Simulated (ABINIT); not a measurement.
YN:

```
Y N
1.0
     0.00000    2.43850    2.43850
     2.43850    0.00000    2.43850
     2.43850    2.43850    0.00000
Y N
1 1
Direct
  0.00000 0.00000 0.00000
  0.50000 0.50000 0.50000
```

Base run:

* Program: ABINIT 10.8.3 (patched build)
* Functional: HSE06
* Potentials or basis: PseudoDojo NC SR PBE v0.4.1 standard
* Cutoff: 952 eV
* k mesh: 6 × 6 × 6
* Occupations: fixed
* Spin: no spin polarisation

Its results: band gap on the k mesh 1.06 eV, indirect (least direct gap 1.51 eV); pressure 0.9 GPa.

Question: The run is repeated on the same cell with these changes: functional from HSE06 to PBE. What comes out?

Answer: Band gap on the k mesh 0.16 eV, indirect (least direct gap 0.55 eV); pressure 2.6 GPa.

HSE06 gives the wider gap, since exact exchange removes part of the self-interaction.

Caveats: Libxc's HSE differs a little from that of other programs (some runs); the potentials were made for another functional, which shifts forces and pressure (some runs).

A k mesh can miss the band edges.

Not every run made on this cell is shown here.

Wall times with 2 atoms in the input: PBE single point, 5.2 s; HSE06 single point, 46 min. They ran on 8 MPI ranks of Arm Neoverse N1. Launch command: `mpirun --bind-to none -np 8 abinit run.abi > log 2>&1`. The times give a sense of scale, and aren't a controlled comparison. The hosts were shared with other jobs, which can slow a run.
